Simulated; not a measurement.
# CaH2O2: the band gap up the ladder of functionals

The task here is to estimate one member of a computed series from the others.

Program: an electronic-structure code. PAW datasets, plane waves. Calculated at 0 K for a non-magnetic cell.

## The system as given

The cell was relaxed beforehand with r2SCAN+rVV10.

Space group P-3m1 (No. 164), trigonal; conventional cell a = 3.568 Å, c = 4.763 Å, 10.50 Å³ an atom. Ca has 6 O at 2.36 Å; H has 1 O at 0.96 Å; O has 1 H at 0.96 Å.

The structure in full:

```
CELL_PARAMETERS angstrom
3.56766 0.00000 0.00000
-1.78383 3.08969 0.00000
0.00000 0.00000 4.76290
ATOMIC_POSITIONS crystal
Ca 0.00000 0.00000 0.00000
H 0.33333 0.66667 0.55747
H 0.66667 0.33333 0.44253
O 0.33333 0.66667 0.75977
O 0.66667 0.33333 0.24023
```

The first run:

Input file input.yaml:

```yaml
crystal:
  lattice:
    - [3.5676648908, 0.0, 0.0]
    - [-1.7838324454, 3.0896884276, 0.0]
    - [0.0, 0.0, 4.76289822]
  atoms:
    - { symbol: Ca, position: [0.0, 0.0, 0.0] }
    - { symbol: H, position: [0.3333333333, 0.6666666667, 0.5574695132] }
    - { symbol: H, position: [0.6666666667, 0.3333333333, 0.4425304868] }
    - { symbol: O, position: [0.3333333333, 0.6666666667, 0.7597711796] }
    - { symbol: O, position: [0.6666666667, 0.3333333333, 0.2402288204] }
kpoints:
  mp_grid: { grid: [12, 12, 6] }
  band_path:
    path:
      - [[0.0, 0.0, 0.0], [0.5, -2.868057125671e-18, -1.654290724982e-19], [0.3333333333333, 0.3333333333333, -5.218791840736e-19], [0.0, 0.0, 0.0], [3.872111910125e-37, -2.160946822466e-36, 0.5], [0.5, -3.018260433811e-18, 0.5], [0.3333333333333, 0.3333333333333, 0.5], [3.872111910125e-37, -2.160946822466e-36, 0.5]]
      - [[0.5, -3.018260433811e-18, 0.5], [0.5, -2.868057125671e-18, -1.654290724982e-19]]
      - [[0.3333333333333, 0.3333333333333, 0.5], [0.3333333333333, 0.3333333333333, -5.218791840736e-19]]
    npoints: 10
hamiltonian:
  xc: pbe
scf:
  occupations: { method: fermi_dirac, width: 0.02 }
  n_extra_bands: 5
output:
  forces: true
  stress: true
  eigenvalues: true
  write_density: true
  write_potential: true
  elf: true
  volumetric_format: npy
```

On the command line:

```sh
dft run input.yaml --threads 4 --pin off --max-ram 7372MiB --backend cpu --events-out ev --progress --plain --runs-dir out
```

Among the steps run: PBE bands along the symmetry lines; Single point with r2SCAN; Single point with HSE06; PBE0; LDA at the same geometry; DDH-PBE0; Single point with r2SCANh.

One of the session's tables, all rows but one given; the rest of the session is left out.

```
   level  gap (eV)
     PBE         ?
  r2SCAN      5.00
   HSE06      6.13
    PBE0      6.87
     LDA      4.10
DDH-PBE0      8.05
 r2SCANh      5.89
```

Estimate the missing values for PBE.

As computed: gap (eV): 4.40. In the column «gap (eV)» it lies between LDA (4.10) and r2SCAN (5.00).

Meshes: PBE 12×12×6, r2SCAN 12×12×6, HSE06 6×6×4, PBE0 6×6×4, LDA 12×12×6, DDH-PBE0 6×6×4, r2SCANh 6×6×4

Against HSE06, PBE is short by 1.73 eV, at 72 % of it, and r2SCAN 82 %. PBE0 lies 0.73 eV above HSE06, which differs from it by screening the long-range exchange.

Limits of these values: Warnings in the runs' records: stress exchange threshold loose, stress scf threshold loose.

Time and hardware: 7 timed runs behind this (inputs of 5 atoms) took 4 to 83 s of wall time each (median 64 s), on 4 threads of Intel Xeon at 2.5 GHz (Skylake/Cascade Lake). For example: LDA single point, 4 s; PBE band structure, 4.8 s; r2SCAN single point, 7.6 s; PBE0 single point, 64 s; HSE06 single point, 69 s; r2SCANh single point, 77 s. Each time covers all that its run computed. The hosts were shared, and the program was a development build.
